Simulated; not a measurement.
Crystal: ZrBrN.

```
Zr Br N
1.0
     3.61974    0.00000    0.00000
     0.00000    4.11929    0.00000
     0.00000    0.00000    9.02239
Zr Br N
2 2 2
Direct
  0.50000 0.00000 0.90199
  0.00000 0.50000 0.09801
  0.50000 0.50000 0.32986
  0.00000 0.00000 0.67014
  0.50000 0.50000 0.96949
  0.00000 0.00000 0.03051
```

The cell is a database's computed one.

Base run:

```yaml
Program: an electronic-structure code
Functional: r2SCAN
Potentials_or_basis: built-in PAW
Cutoff: 500 eV
Density_cutoff: 2000 eV
k_mesh: 7 × 7 × 3
Occupations: fermi-dirac, width 0.05 eV
Spin: no spin polarisation
```

Its results: band gap on the k mesh 2.21 eV, direct; pressure -0.1 GPa; largest force 0.043 eV/Å.

Q: After a change of settings the same cell gave: band gap on the k mesh 1.75 eV, direct; pressure -2.2 GPa; largest force 0.235 eV/Å. Which change was it?
A. functional from r2SCAN to PBEsol; cutoff from 500 eV to 420 eV; density cutoff from 2000 eV to 1680 eV
B. functional from r2SCAN to LDA; cutoff from 500 eV to 420 eV; density cutoff from 2000 eV to 1680 eV
C. k mesh from 7 × 7 × 3 to 8 × 6 × 4; occupations from fermi-dirac, width 0.05 eV to fixed; potential files from those of the base run to others of the same set

A: A.

r2SCAN gives the wider gap, since meta-GGAs in the generalised Kohn-Sham scheme recover part of the derivative discontinuity.

Caveats: the PAW data sets come from PBE, with cores solved anew for the run's functional, which leaves a small shift of forces and pressure; this functional lacks dispersion, which binds the layers, so the pressure and a relaxed spacing across them are unreliable (some runs).

Not every run made on this cell is shown here.

Wall time of the runs with 6 atoms in the input: r2SCAN band structure (2 runs), 13 to 42 s each; PBEsol band structure, 39 s; LDA band structure, 57 s. They ran on 2 threads of various AMD EPYC and Intel Xeon processors. Launch command of the longest: `dft run input.yaml --threads 2 --pin off --max-ram 5632MiB --backend cpu --events-out ev --progress --plain --runs-dir out`. This isn't a like-for-like benchmark. The hosts were shared, and the program was a development build.
